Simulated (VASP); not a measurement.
Wanted: the native input for a VASP 6.6.1 run.

```
Task                   : single point
Functional             : PBE
Potentials or basis    : VASP PAW PBE potentials, release 64 (Te_GW, Sr_sv_GW)
Cutoff                 : 450 eV
k mesh                 : 3 × 3 × 3
Occupations            : gaussian, width 0.02 eV
Spin                   : no spin polarisation
Further INCAR settings : ALGO = Fast; EDIFF = 1e-06; NBANDS = 15
```

The structure of SrTe lies in POSCAR:

```
SrTe
1.0
    4.0879160000      0.0000000000      0.0000000000
    0.0000000000      4.0879160000      0.0000000000
    0.0000000000      0.0000000000      4.0879160000
Te Sr
1 1
Direct
    0.5000000000      0.5000000000      0.5000000000
    0.0000000000      0.0000000000      0.0000000000
```

The cell comes from a database or a generator and needn't be the stable form of this composition.

One way to write it, as run:

INCAR

```
PREC     = Accurate       # precision mode
ENCUT    = 450            # plane-wave cutoff, eV
EDIFF    = 1E-6           # SCF threshold, eV
ISMEAR   = 0              # smearing method
SIGMA    = 0.02           # smearing width, eV
LREAL    = False          # projectors in reciprocal space
LASPH    = True           # aspherical terms in the spheres
NELM     = 80             # most SCF steps
ALGO     = Fast           # electronic algorithm
ISIF     = 2              # what is computed and relaxed
LWAVE    = False          # write WAVECAR
LCHARG   = False          # write CHGCAR
GGA      = PE             # functional
NBANDS   = 15             # bands
```

KPOINTS

```
Automatic mesh
0
Gamma
  3 3 3
```

Potentials or basis: VASP PAW PBE potentials, release 64 (Te_GW, Sr_sv_GW).

The run is started by

```bash
$ cat potpaw_PBE.64/Te_GW/POTCAR potpaw_PBE.64/Sr_sv_GW/POTCAR > POTCAR
$ mpirun -np 1 vasp_std > vasp.out
```

It gave:

The pressure is 0.5 GPa and the band gap on the k mesh is 1.37 eV, indirect (least direct gap 1.61 eV).

Caveat: the k mesh is coarse (spacing up to 0.51 Å⁻¹), so the values aren't converged; spin-orbit coupling is left out, which moves the levels of the heavy elements; an odd mesh through Γ misses points on the zone boundary, where band edges often lie.

Run time: 11 s on 1 thread of Intel(R) Xeon(R) Platinum 8375C CPU @ 2.90GHz (Ice Lake) (shared host), peak memory 0.15 GiB.
